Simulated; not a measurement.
NbRu: the effect of target pressure

The system is NbRu.

```
Ru Nb
1.0
     3.00000    0.00000    0.00000
     0.00000    3.00000    0.00000
     0.00000    0.00000    3.38000
Ru Nb
1 1
Direct
  0.50000 0.50000 0.50000
  0.00000 0.00000 0.00000
```

Alike in all runs:

* Program: an electronic-structure code
* Task: relaxation of cell and atoms
* Functional: PBEsol
* Potentials or basis: built-in PAW
* Cutoff: 420 eV (not typed: the program's choice for these potentials)
* k mesh: 9 × 9 × 8
* Occupations: fermi-dirac, width 0.05 eV
* Spin: no spin polarisation

Each run relaxes the cell or the atoms first.

**Question.** One run gave: relaxed volume 14.06 Å³/atom. Which target pressure did it use?
A. 20 GPa
B. 5 GPa
C. 0 GPa
D. 30 GPa
E. 2 GPa

**Answer.** D.

| target pressure | relaxed volume (Å³/atom) |
| --- | --- |
| 0 GPa | 15.48 |
| 2 GPa | 15.36 |
| 5 GPa | 15.19 |
| 10 GPa | 14.93 |
| 20 GPa | 14.46 |
| 30 GPa | 14.06 |

Caveats: the plane-wave basis is chosen anew once the cell has moved, so the energies of steps on either side of that aren't comparable; the PAW data sets come from PBE, with cores solved anew for the run's functional, which leaves a small shift of forces and pressure.

Time and hardware: 6 timed runs behind this (PBEsol cell relaxation; inputs of 2 atoms) took 7.1 to 9.6 s of wall time each (median 8.5 s), on 2 threads of Arm Neoverse V2. Launch command: `dft run input.yaml --threads 2 --pin off --max-ram 5632MiB --backend cpu --events-out ev --progress --plain --runs-dir out`. The hosts were shared with other jobs. The program was a development build.
